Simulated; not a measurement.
**BaAlSn: strain energy, fitted**

BaAlSn, P-6m2, a = 4.679 Å, c = 5.177 Å. The structure is a Materials Project entry; whether it is the stable form wasn't checked. The program: PBE, PAW, 420 eV, Γ-centred 12×12×8 mesh on 3 atoms, Gaussian smearing 0.10 eV; no spin polarisation. Series: shear of c along a, cell held, atoms relaxed; x is the strain in per cent (engineering shear). y is the free energy over the unstrained cell, V0 = 32.715 Å³/atom. Symmetry makes y even in x.

```tsv
x (%)	y (meV/atom)
0.0	0.00
1.5	0.63
3.0	2.50
4.5	5.62
6.0	?
```

Fit y = c2 x² + c4 x⁴ to the other rows, turn c2 into a modulus, and predict the missing energy.

Least squares on the rows shown. y = 0.2783 x² − 3.895×10⁻⁵ x⁴. In eV per unit strain² c2 is 2.783; this is the shear stiffness (E = ½ C V0 γ²): 2 × 2.783 × 160.2 / (32.715) = 27 GPa. At x = 6.0 the fit asked for gives 9.97 meV/atom. The run gave 9.98 meV/atom, so the fit is 0.01 meV/atom too low, a small miss on the scale of the series. The form still works here, 33 % of the fitted range beyond its end.

Wall time of the runs with 3 atoms in the input, where recorded: PBE single point, 20 s; PBE relaxation (4 runs), 2.2 to 2.3 min each. They ran on one thread (processor not recorded). This isn't a like-for-like benchmark. The program was a development build.
